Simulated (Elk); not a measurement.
Band structure of TiAg

```xyz
4
Lattice="2.9038 0.0000 0.0000 0.0000 2.9038 0.0000 0.0000 0.0000 8.1327" Properties=species:S:1:pos:R:3 pbc="T T T"
Ti    0.0000    1.4519    7.1851
Ti    1.4519    0.0000    0.9476
Ag    0.0000    1.4519    3.0355
Ag    1.4519    0.0000    5.0972
```

Atom numbers follow the list: Ti1, Ti2, Ag3, Ag4.

Conventional cell: a = 2.904 Å, b = 2.904 Å, c = 8.133 Å, α = 90.00°, β = 90.00°, γ = 90.00°. Around Ti (atom 1) lie 8 Ti at 2.79 to 2.90 Å and 4 Ag at 2.93 Å. Ag (atom 3) has 8 Ag at 2.90 to 2.91 Å and 4 Ti at 2.93 Å as nearest neighbours.

The cell is the one relaxed in the Materials Project (mp-1017985), not relaxed further here; entries there can be hypothetical.

Level of theory: DFT, PBE, all-electron APW+lo, Dirac cores, scalar-relativistic bands (Elk 11.2.3 with local patches).

The runs use a Γ-centred 10×10×4 k mesh, Fermi–Dirac smearing of 0.0816 eV, R·Kmax = 8 on the mean sphere radius, lmax = 10, no spin polarisation; no run of a second program bears this one out, and levels, gaps and moments can depend on Elk's basis and start.

Points in fractions of the reciprocal vectors of this cell: Γ (0, 0, 0), X (0, 0.5, 0), M (0.5, 0.5, 0), Z (0, 0, 0.5), R (0, 0.5, 0.5), A (0.5, 0.5, 0.5). The path joins them by straight lines in the order Γ–X–M–Γ–Z–R–A–Z–X; legs that retrace an earlier one aren't tabulated. Energies are in eV from the Fermi level.

Task: Metal or insulator at this level of theory?

Result: No gap opens: metallic or semimetallic.

Task: Tabulate bands 29 to 34, counted from the lowest band of the run, along the path.

Result: 
```csv
k (1/Å),point,band 29,band 30,band 31,band 32,band 33,band 34
0.00,Γ,-3.46,-1.46,-0.98,0.21,1.22,1.22
0.22,,-3.10,-1.36,-0.90,0.27,1.21,1.24
0.43,,-2.59,-1.14,-0.69,0.28,1.21,1.24
0.65,,-2.07,-0.87,-0.41,0.11,0.99,1.18
0.87,,-1.63,-0.60,-0.07,0.04,0.66,0.76
1.08,X,-0.96,-0.96,-0.07,-0.07,0.44,0.44
1.30,,-0.97,-0.97,-0.05,-0.05,0.43,0.43
1.51,,-1.10,-1.10,-0.11,-0.11,0.95,0.95
1.73,,-1.09,-1.09,0.48,0.48,1.29,1.29
1.95,,-1.16,-1.16,1.35,1.35,1.60,1.60
2.16,M,-1.21,-1.21,1.63,1.63,1.97,1.97
2.42,,-1.29,-1.03,0.87,1.09,1.63,1.82
2.67,,-1.43,-0.76,-0.04,0.05,1.25,1.50
2.93,,-1.80,-0.70,-0.29,0.18,0.81,1.11
3.18,,-2.38,-1.00,-0.55,0.66,0.68,0.87
3.44,,-2.99,-1.33,-0.87,0.32,1.11,1.33
3.69,Γ,-3.46,-1.46,-0.98,0.21,1.22,1.22
3.89,,-2.81,-1.45,-0.89,0.20,1.24,1.24
4.08,Z,-2.30,-1.44,-0.70,0.19,0.74,1.26
4.30,,-2.08,-1.35,-0.74,0.29,0.57,1.27
4.51,,-1.65,-1.08,-0.94,0.37,0.66,1.25
4.73,,-1.32,-1.19,-0.66,0.27,0.95,1.18
4.95,,-1.26,-1.15,-0.35,0.23,0.70,1.07
5.16,R,-0.85,-0.85,-0.39,-0.39,0.48,0.48
5.38,,-0.85,-0.85,-0.30,-0.30,0.48,0.48
5.59,,-1.04,-1.04,-0.15,-0.15,0.82,0.82
5.81,,-1.02,-1.02,-0.04,-0.04,1.62,1.62
6.03,,-0.90,-0.90,0.23,0.23,2.40,2.40
6.24,A,-0.90,-0.90,0.40,0.40,2.52,2.52
6.50,,-0.95,-0.83,-0.44,0.71,2.35,2.47
6.75,,-1.05,-1.01,-0.70,1.08,1.55,1.57
7.01,,-0.97,-0.85,-0.70,0.97,0.98,1.05
7.26,,-1.35,-0.99,-0.85,0.62,0.72,0.96
7.52,,-1.99,-1.31,-0.73,0.31,0.61,1.17
7.77,Z,-2.30,-1.44,-0.70,0.19,0.74,1.26
8.00,,-2.16,-1.35,-0.77,0.28,0.67,1.26
8.23,,-1.96,-1.12,-0.80,0.32,0.80,1.25
8.46,,-1.82,-0.91,-0.53,0.19,0.97,1.18
8.69,,-1.61,-0.63,-0.18,0.12,0.68,0.81
8.92,X,-0.96,-0.96,-0.07,-0.07,0.44,0.44
```

Time and hardware: the Elk run behind this (4 atoms in its input) needed 4 min of wall time on one thread (processor not recorded).
